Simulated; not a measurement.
Set up this calculation, as the native input.

* Task: single point
* Functional: PBE
* Potentials or basis: all-electron LAPW, scalar-relativistic
* Cutoff: 273 eV (chosen from the basis error)
* Basis error allowed: 0.001 eV/atom
* k mesh: 10 × 10 × 6
* Occupations: fermi-dirac, width 0.05 eV
* Spin: no spin polarisation

NbW:

```xyz
2
Lattice="1.6174 -2.2736 0.0000 1.6174 2.2736 0.0000 0.0000 0.0000 4.5985" Properties=species:S:1:pos:R:3 pbc="T T T"
W     1.6121    0.0307    2.3159
Nb    0.0194    0.0388    0.0143
```

The cell comes from a database or a generator and needn't be the stable form of this composition.

The cell isn't the ideal one: atoms moved at random, drawn with an rms of 0.05 Å.

These files were run (other wordings do the same):

input.yaml

```yaml
crystal:
  lattice:
    - [1.61742925, -2.2736268592, 0.0]
    - [1.61742925, 2.2736268592, 0.0]
    - [0.0, 0.0, 4.5984946638]
  atoms:
    - { symbol: W, position: [0.491602, 0.505106, 0.503618] }
    - { symbol: Nb, position: [-0.002543, 0.014511, 0.003108] }
kpoints:
  mp_grid: { grid: [10, 10, 6] }
scf:
  occupations: { method: fermi_dirac, width: 0.05 }
hamiltonian:
  xc: pbe
  pseudopotentials: { kind: all_electron, lapw: { basis_error: 0.001 } }
output:
  forces: true
  stress: true
  eigenvalues: true
  populations: true
```

Potentials or basis: all-electron LAPW, scalar-relativistic.

Run with:

```sh
$ dft run input.yaml --threads 1 --pin off --max-ram 3072MiB --backend cpu --events-out ev --progress --plain --runs-dir out
```

Results of the run:

```json
{
  "Pressure": "0.6 GPa",
  "Largest force": "0.192 eV/Å",
  "Band gap on the k mesh": "none (metal or under the smearing width)"
}
```

It took 2.8 min on 1 thread of Intel(R) Xeon(R) Platinum 8488C (Sapphire Rapids), on a shared host, peak memory 1 GiB.
